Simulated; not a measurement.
The system is MnSe.

```xyz
2
Lattice="0.0000 2.9100 2.9100 2.9100 0.0000 2.9100 2.9100 2.9100 0.0000" Properties=species:S:1:pos:R:3 pbc="T T T"
Se    4.3650    4.3650    4.3650
Mn    0.0000    0.0000    0.0000
```

Program: an electronic-structure code. Alike in all runs: task density of states; potentials or basis all-electron LAPW, scalar-relativistic; spin collinear, ferromagnetic start; cell as given; k mesh 8 × 8 × 8; cutoff (eV) 285; smearing fermi-dirac 0.05 eV; basis error allowed 0.001 eV/atom.

Problem. Order these runs on this cell by their pressure, lowest first.
A. level PBEsol+U; U Mn d U = 2 eV
B. level PBEsol
C. level PBEsol+U; U Mn d U = 6 eV

Solution. B (-0.3 GPa), A (2.3 GPa), C (5.1 GPa).

Caveats: a cell with one magnetic atom can't hold antiferromagnetic order, which such compounds often take; the magnetic state may not be the lowest (some runs); U is the effective U less J, on atomic orbitals that reach past the spheres (some runs); semilocal functionals often make such compounds metallic where correlation or magnetic order opens a gap, which also shifts bond lengths (some runs).

Time and hardware: 3 timed runs behind this (inputs of 2 atoms) took 18 to 20 s of wall time each, on 2 threads of Arm Neoverse V2. Launch command: `dft run input.yaml --threads 2 --pin off --max-ram 6144MiB --backend cpu --events-out ev --progress --plain --runs-dir out`. The hosts were shared, and the program was a development build.
